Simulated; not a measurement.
A plane-wave DFT run (scalar-relativistic PAW potentials unless the input names others): input and command.

```yaml
crystal:
  lattice:
    - [-0.2305570348, 2.0750133135, 2.0750133135]
    - [2.0750133135, -0.2305570348, 2.0750133135]
    - [2.0750133135, 2.0750133135, -0.2305570348]
  atoms:
    - { symbol: Al, position: [0.0, 0.0, 0.0] }
    - { symbol: "N", position: [0.75, 0.75, 0.75] }
basis:
  ecutwfc: 420
kpoints:
  mp_grid: { grid: [10, 10, 10] }
hamiltonian:
  xc: pbesol
scf:
  occupations: { method: gaussian, width: 0.05 }
  NELM: 400
  max_iter: 100
output:
  forces: true
  eigenvalues: true
  stress: true
```

```bash
dft run input.yaml --threads 1 --pin off --max-ram 2560MiB --backend cpu --events-out ev --progress --plain --runs-dir out
```

Task: Will this input run?

Result: The program refuses it, because of a keyword of another program (scf.NELM: not typed → 400). Without that key it is accepted.

Abridged log:
```
Error: YAML parse error: error: line 17 column 3: unknown field `NELM`, expected one of max_iter, algorithm, n_extra_bands, self_checks, convergence, lower_state_search, omitted_lower_state_checks, lower_solution_reach, mixing, occupations, eigensolver, initial_density, exx
  --> <input>:17:3
   |
15 | scf:
16 |   occupations: { method: gaussian, width: 0.05 }
17 |   NELM: 400
   |   ^ unknown field `NELM`, expected one of max_iter, algorithm, n_extra_bands, self_checks, convergence, lower_state_search, omitted_lower_state_checks, lower_solution_reach, mixing, occupations, eigensolver, initial_density, exx
18 |   max_iter: 100
19 | output:
   |
```